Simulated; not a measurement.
From input file to script: IrO2, space group I4_1/amd.

```yaml
crystal:
  lattice:
    - [-1.96262, 1.96262, 4.89029]
    - [1.96262, -1.96262, 4.89029]
    - [1.96262, 1.96262, -4.89029]
  atoms:
    - { symbol: Ir, position: [0.0, 0.0, 0.0] }
    - { symbol: Ir, position: [0.75, 0.25, 0.5] }
    - { symbol: O, position: [0.9596, 0.4596, 0.5] }
    - { symbol: O, position: [0.2096, 0.2096, 0.0] }
    - { symbol: O, position: [0.5404, 0.0404, 0.5] }
    - { symbol: O, position: [0.7904, 0.7904, 0.0] }
kpoints:
  mp_grid:
    kspacing: 0.29411764705882354
hamiltonian:
  xc: lda
scf:
  n_extra_bands: 18
  convergence:
    dr2_threshold: 1.0e-09
  occupations:
    method: cold
    width: 0.05
output:
  dos:
    de: 0.1
    method:
      smearing:
        sigma: 0.15
    projected: true
```

Script `iro2.py`:
```python
"""Which atoms and shells make the states of IrO2."""

import warnings

import dft
import numpy as np

config = {
    "functional": "lda",
    "k_density": 3.4,
    "filling": "cold",
    "sigma": 0.05,
    "tolerance": 1e-09,
    "n_empty": 18,
}

warnings.simplefilter("ignore", dft.DeckWarning)

vectors = np.array([
    [-1.96262, 1.96262, 4.89029],
    [1.96262, -1.96262, 4.89029],
    [1.96262, 1.96262, -4.89029],
])
iro2 = (
    dft.Lattice.of(vectors)
    .atom("Ir", [0.0, 0.0, 0.0])
    .atom("Ir", [0.75, 0.25, 0.5])
    .atom("O", [0.9596, 0.4596, 0.5])
    .atom("O", [0.2096, 0.2096, 0.0])
    .atom("O", [0.5404, 0.0404, 0.5])
    .atom("O", [0.7904, 0.7904, 0.0])
)

calculation = iro2.calculation()
calculation = calculation.functional(config["functional"]).kpoints(density=config["k_density"])
calculation = calculation.occupations(config["filling"], width=config["sigma"])
calculation = calculation.scf(tolerance=config["tolerance"]).scf(extra_bands=config["n_empty"])
calculation = calculation.density_of_states(projected=True, method="smearing", broadening_width=0.15, energy_step=0.1)
result = calculation.run(threads=1, pin="off")
rep = result.report

dos = result.density_of_states()
energy = np.asarray(dos.energies_ev) - dos.fermi_ev
curves = {}
for site in result.projected_density_of_states().sites:
    for shell in site.shells:
        weight = sum(np.sum(curve.g_bin_mean_per_ev, axis=0) for curve in shell.curves)
        name = f"{site.species} {shell.label}"
        curves[name] = curves.get(name, 0) + weight

print("E-EF   " + " ".join(f"{name:>8s}" for name in curves))
for e in np.arange(-6, 4 + 0.1, 1.0):
    print(f"{e:5.1f}  " + " ".join(f"{np.interp(e, energy, g):8.3f}" for g in curves.values()))
```

```console
$ python iro2.py
E-EF      Ir 5S    Ir 6S    Ir 5P    Ir 5D     O 2S     O 2P
 -6.0     0.001    0.050    0.008    0.994    0.061    2.066
 -5.0     0.002    0.067    0.025    0.829    0.052    3.458
 -4.0     0.000    0.020    0.005    0.402    0.018    1.652
 -3.0     0.000    0.006    0.001    0.316    0.005    1.732
 -2.0     0.000    0.017    0.002    3.068    0.037    0.577
 -1.0     0.000    0.061    0.004    4.291    0.073    1.759
  0.0     0.000    0.017    0.001    2.207    0.037    1.742
  1.0     0.000    0.015    0.001    0.901    0.174    0.251
  2.0     0.000    0.012    0.004    1.347    0.171    0.716
  3.0     0.000    0.053    0.002    1.304    0.086    1.066
  4.0     0.000    0.150    0.001    0.528    0.058    0.503
```

Spin is left out of this run. The mesh is modest for a metal, so energies can be off by several to tens of meV an atom and pressures by half a GPa or more; differences at equal mesh fare better. Spin-orbit coupling, which matters for elements this heavy, is left out. The structure comes from a database of computed cells and needn't be a stable or known phase. Curves are summed over the cell's atoms. Only shells that the potentials hold have channels, so projections don't add up to the total, least of all where a shell is missing (p of most metals); heights and places of peaks move with the mesh. The density of states is complete only as far up as bands were computed. Hardware and time: 12 s on 1 thread of Arm Neoverse V2, with other jobs on the host, peak memory 0.47 GiB.

(Lines on the test bed's own set-up are left out of the output.)
